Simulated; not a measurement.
The system is Si2Ni.

```
Ni Si
1.0
     0.00000    2.70300    2.70300
     2.70300    0.00000    2.70300
     2.70300    2.70300    0.00000
Ni Si
1 2
Direct
  0.00000 0.00000 0.00000
  0.75000 0.75000 0.75000
  0.25000 0.25000 0.25000
```

Base run:

- Program: an electronic-structure code
- Functional: r2SCAN
- Potentials or basis: all-electron LAPW, scalar-relativistic
- Cutoff: 269 eV (chosen from the basis error)
- Basis error allowed: 0.002 eV/atom
- k mesh: 9 × 9 × 9
- Occupations: fermi-dirac, width 0.05 eV
- Spin: collinear spin, ferromagnetic start
- Starting moments: [1.0, 0.0, 0.0] μB

Its results: pressure -1.5 GPa; net moment 0.00 μB per cell.

Task: The run is repeated on the same cell with these changes: functional from r2SCAN to PBEsol. What comes out?

Result: Pressure -0.9 GPa; net moment 0.00 μB per cell.

Caveats: the starting moments weren't kept.

Wall-clock times with 3 atoms in the input: PBEsol band structure, 9.7 s; r2SCAN band structure, 17 s. They ran on 4 threads of Arm Neoverse V2. This isn't a like-for-like benchmark. The hosts were shared with other jobs. The program was a development build.
